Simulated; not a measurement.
**Relaxed lattice of Sc$_{2}$Al against the functional**

Method: plane-wave DFT with PAW (420 eV, 500 eV for r²SCAN). Each run relaxes cell and atoms to zero pressure from this start:

```xyz
6
Lattice="4.8926 0.0000 0.0000 -2.4463 4.2371 0.0000 0.0000 0.0000 6.1614" Properties=species:S:1:pos:R:3 pbc="T T T"
Sc    0.0000    0.0000    0.0000
Sc    0.0000    0.0000    3.0807
Sc    0.0000    2.8248    4.6211
Sc    2.4463    1.4124    1.5404
Al    0.0000    2.8248    1.5404
Al    2.4463    1.4124    4.6211
```

| Property | Result |
| --- | --- |
| Γ-centred k-mesh | 12×12×6 |
| occupation rule | Gaussian smearing, 0.1 eV |
| spin treatment | unpolarised |

Lengths are those of the conventional cell, space group P6_3/mmc.

Problem. Order by relaxed volume, smallest first.
A. r2SCAN
B. PBEsol
C. LDA
D. PBE

Solution. C (19.93 Å³/atom), B (20.67 Å³/atom), A (21.26 Å³/atom), D (21.34 Å³/atom).

```csv
functional,a (Å),c (Å),volume (Å³/atom),gap on mesh (eV)
LDA,4.796,6.004,19.93,metal
PBEsol,4.851,6.085,20.67,metal
PBE,4.899,6.160,21.34,metal
r2SCAN,4.888,6.163,21.26,metal
```

Cost: 4 runs of about 5.7 core-minutes in all, on Intel Xeon Platinum 8259CL (Skylake/Cascade Lake) (shared hosts).